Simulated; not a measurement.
# TiRh: uniaxial strain along a

The task here is to estimate one member of a computed series from the others.

Method: DFT PBE, scalar-relativistic, plane waves, PAW.

2 further runs of the same task are left out: 2 set aside as unsound or not needed.

### The system as given

Symmetry: P4/mmm, No. 123, tetragonal system. Conventional cell: a = 2.966 Å, b = 2.966 Å, c = 3.407 Å, α = 90.00°, β = 90.00°, γ = 90.00°. Ti (site symmetry 4/mmm) has 8 Rh at 2.70 Å and 4 Ti at 2.97 Å as nearest neighbours. Around Rh (site symmetry 4/mmm) lie 8 Ti at 2.70 Å and 4 Rh at 2.97 Å.

Structure file:

```cif
data_structure
_symmetry_space_group_name_H-M 'P 1'
_symmetry_Int_Tables_number 1
_cell_length_a 2.9660
_cell_length_b 2.9660
_cell_length_c 3.4066
_cell_angle_alpha 90.000
_cell_angle_beta 90.000
_cell_angle_gamma 90.000
_cell_volume 29.97
loop_
_atom_site_label
_atom_site_type_symbol
_atom_site_fract_x
_atom_site_fract_y
_atom_site_fract_z
_atom_site_occupancy
Ti1 Ti 0.50000 0.50000 0.50000 1
Rh1 Rh 0.00000 0.00000 0.00000 1
```

This cell was relaxed beforehand with the same method: volume 14.98 Å³/atom, gap on the mesh none (metal).

The first run:

Contents of input.yaml:

```yaml
crystal:
  lattice:
    - [2.9660091396, 0.0, 0.0]
    - [0.0, 2.9660091396, 0.0]
    - [0.0, 0.0, 3.4065966386]
  atoms:
    - { symbol: Ti, position: [0.5, 0.5, 0.5] }
    - { symbol: Rh, position: [0.0, 0.0, 0.0] }
basis:
  ecutwfc: 420
kpoints:
  mp_grid: { grid: [14, 14, 12] }
hamiltonian:
  xc: pbe
scf:
  occupations: { method: gaussian, width: 0.1 }
output:
  forces: true
  stress: true
  eigenvalues: true
```

Among the steps run: Reference cell for the strains; Strain -1.0 %; At +1.0 %; Strain -2.0 %; The cell strained by +2.0 %; Strain -3.0 %; The cell strained by +3.0 %.

One of the session's tables, all rows but one given; the rest of the session is left out.

Lengths are those of the vectors of the cell that was run; stresses in GPa:

```
strain (%)  ΔE (meV/atom)  a (Å)  b (Å)  c (Å)
      -3.0            7.2  2.877  2.993  3.447
      -2.0              ?      ?      ?      ?
      -1.0            0.7  2.936  2.976  3.420
      +0.0            0.0  2.966  2.966  3.407
      +1.0            0.5  2.996  2.957  3.391
      +2.0            1.7  3.025  2.952  3.369
      +3.0            3.3  3.055  2.949  3.344
```

**Question.** Estimate the row for strain (%) = -2.0.

Worked estimate for «ΔE (meV/atom)». A straight line through the neighbours (-3.0, 7.2) and (-1.0, 0.7) gives 7.2 + (0.7 − 7.2) × (-2.0 + 3.0) / (-1.0 + 3.0) = 4.0; a parabola fitted to 3 rows on both sides gives 3.1.

**Answer.** ΔE (meV/atom): 2.9; a (Å): 2.907; b (Å): 2.986; c (Å): 3.433. In «ΔE (meV/atom)» the line misses by +1.1 and the parabola by +0.2.

ΔE is over the unstrained cell. Stress in GPa, positive in compression, on the Cartesian axes of the input. 

Wall-clock times with 2 atoms in the input: PBE single point, 5.9 s; PBE cell relaxation (7 runs), 34 s to 2.2 min each. They ran on one thread of Arm Neoverse V2 (where recorded). This isn't a like-for-like benchmark. Some hosts were shared with other jobs. The program was a development build.
